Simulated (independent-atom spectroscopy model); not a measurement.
## Sr₂HN: microprobe k-ratios

Material: Sr₂HN, density 3.98 g/cm³ (from a DFT-relaxed cell). Simulated microprobe data: single-scattering Monte Carlo (8000 tracks, Dirac elastic cross sections, Joy-Luo stopping), k-ratios against notional pure-element standards, absorption on the way out, no fluorescence or Coster-Kronig feeding. H to Be give no line. Absorption of lines under 1 keV comes from tables that are poor there, so their k-ratios are uncertain by tens of per cent; lines near an edge of the matrix are ill-defined too.

Beam 5 keV at normal incidence, take-off angle 40°.

```tsv
line	mass share (%)	k-ratio	k / mass fraction	escaping fraction	mean depth (nm)
Sr Lα	92.1	0.866	0.94	0.97	61
N Kα	7.4	0.0508	0.69	0.43	80
```

Run: 0.25 s of CPU time on 1 thread of Intel(R) Xeon(R) Processor @ 2.60GHz (shared host), peak memory 0.87 GiB. The time includes the standards where they had not yet been cached.
